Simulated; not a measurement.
**Field gradients along an isostructural series (I4_1/amd)**

The numbers come from a DFT calculation (PBE, plane waves and PAW, scalar-relativistic, 420 eV cutoff). The cells come from the COD, with the atoms relaxed (PBE, cell held). Calculated pressures reach 3 GPa in size in them. Spin–orbit coupling is left out, which moves gradients at and beside heavy atoms (Bi, Lu) by some per cent and at some sites by far more. All compounds take space group I4_1/amd with the same Wyckoff sites and nearly the same cell shape, and differ in the element M (Lu, Y, Bi). Sites are named by their Wyckoff letter. V_zz in 10²¹ V/m².

```tsv
M	compound	source	cell edges (Å)	first shell of V on b	V on b: V_zz (η)	O on h: V_zz (η)	M on a: V_zz (η)
Lu	LuVO4	COD, relaxed	7.040, 6.280	4 O at 1.72 Å	-3.42 (0.00)	-2.02 (0.89)	14.36 (0.00)
Y	YVO4	COD, relaxed	7.120, 6.289	4 O at 1.71 Å	?	?	?
Bi	VBiO4	COD, relaxed	7.303, 6.584	4 O at 1.73 Å	-3.16 (0.00)	-3.45 (0.59)	13.85 (0.00)
```

**Question.** Estimate the values withheld for YVO4.

**Answer.** V on b: -3.84 (0.00); O on h: 1.78 (0.99); Y on a: 4.75 (0.00). Where η is near 1 the sign of V_zz means little.

Cost: 3 timed runs behind this (inputs of 12 atoms) took 25 to 34 s of wall time each, on one thread of various Arm Neoverse and Intel Xeon processors. Launch command: `dft run input.yaml --threads 1 --pin off --max-ram 2560MiB --backend cpu --events-out ev --progress --plain --runs-dir out`. The hosts were shared, and the program was a development build.
